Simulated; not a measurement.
# RuSb2 (Sb2Ru-type): equation of state

An exercise on one series of results from a longer session: the logs are not shown, and one member is left open.

Method: DFT r²SCAN, scalar-relativistic, plane waves, PAW.

4 further runs of the same task are left out: 4 that didn't finish. Runs told in other sessions of the task aren't counted.

## The starting structure

It takes space group Pnnm (No. 58, orthorhombic). The conventional cell has a = 5.979 Å, b = 6.714 Å, c = 3.214 Å, α = 90.00°, β = 90.00°, γ = 90.00°. Around Sb (site symmetry m) lie 3 Ru at 2.64 to 2.66 Å and 1 Sb at 2.89 Å. Around Ru (site symmetry 2/m) lie 6 Sb at 2.64 to 2.66 Å.

Structure file:

```cif
data_structure
_symmetry_space_group_name_H-M 'Pnnm'
_symmetry_Int_Tables_number 58
_cell_length_a 5.9791
_cell_length_b 6.7144
_cell_length_c 3.2140
_cell_angle_alpha 90.000
_cell_angle_beta 90.000
_cell_angle_gamma 90.000
_cell_volume 129.03
loop_
_atom_site_label
_atom_site_type_symbol
_atom_site_symmetry_multiplicity
_atom_site_Wyckoff_symbol
_atom_site_fract_x
_atom_site_fract_y
_atom_site_fract_z
_atom_site_occupancy
Sb1 Sb 4 g 0.18251 0.35883 0.00000 1
Ru1 Ru 2 a 0.00000 0.00000 0.00000 1
```

An earlier run at r²SCAN left this cell at 21.505 Å³/atom and 0.00 GPa (6×4×10 mesh).

Volume factors to run: 0.980, 1.020, 0.960, 1.040, 1.070.

Set-up of the first run:

File input.yaml:

```yaml
crystal:
  lattice:
    - [5.9389903691, 0.0, 0.0]
    - [0.0, 6.6693014044, 0.0]
    - [0.0, 0.0, 3.1923888315]
  atoms:
    - { symbol: Sb, position: [0.1825065097, 0.3588298524, 0.0] }
    - { symbol: Sb, position: [0.8174934903, 0.6411701476, 0.0] }
    - { symbol: Sb, position: [0.6825065097, 0.1411701476, 0.5] }
    - { symbol: Sb, position: [0.3174934903, 0.8588298524, 0.5] }
    - { symbol: Ru, position: [0.0, 0.0, 0.0] }
    - { symbol: Ru, position: [0.5, 0.5, 0.5] }
basis:
  ecutwfc: 500
  ecutrho_ratio: 4
kpoints:
  mp_grid: { grid: [6, 4, 10] }
hamiltonian:
  xc: r2scan
scf:
  occupations: { method: gaussian, width: 0.05 }
output:
  forces: true
  stress: true
  eigenvalues: true
relax:
  f_tol: 0.01
  max_steps: 40
  cell: { stress_tol: 0.1, fix: [volume] }
```

Command:

```
> dft run input.yaml --threads 4 --pin off --max-ram 7168MiB --backend cpu --events-out ev --progress --plain --runs-dir out
```

Steps of the session up to this table: Volume × 0.980; Scaling the volume by 1.020; Volume × 0.960; Scaling the volume by 1.040; Scaling the volume by 1.070.

One of the session's tables, all rows but one given; the rest of the session is left out.

It belongs to the step «Energy and pressure against volume». 

```
volume (Å³/atom)  energy (meV/atom)  pressure (GPa)
          20.644              14.39            5.58
          21.075                  ?               ?
          21.505               0.00            0.00
          21.935               3.21           -2.34
          22.365              12.33           -4.41
          23.010              35.69           -7.10
```

**Question.** Estimate the row for volume (Å³/atom) = 21.075.

Worked estimate for «energy (meV/atom)». A straight line through the neighbours (20.644, 14.39) and (21.505, 0.00) gives 14.39 + (0.00 − 14.39) × (21.075 − 20.644) / (21.505 − 20.644) = 7.19; a parabola fitted to 3 rows on both sides gives 3.72.

**Answer.** energy (meV/atom): 3.46; pressure (GPa): 2.63. In «energy (meV/atom)» the line misses by +3.73 and the parabola by +0.26.

Wall times with 6 atoms in the input, where recorded: r2SCAN fixed-volume relaxation (5 runs), 56 to 70 s each; r2SCAN single point, 70 s. They ran on 4 threads of Arm Neoverse V2. This isn't a like-for-like benchmark. The hosts were shared with other jobs. The program was a development build.
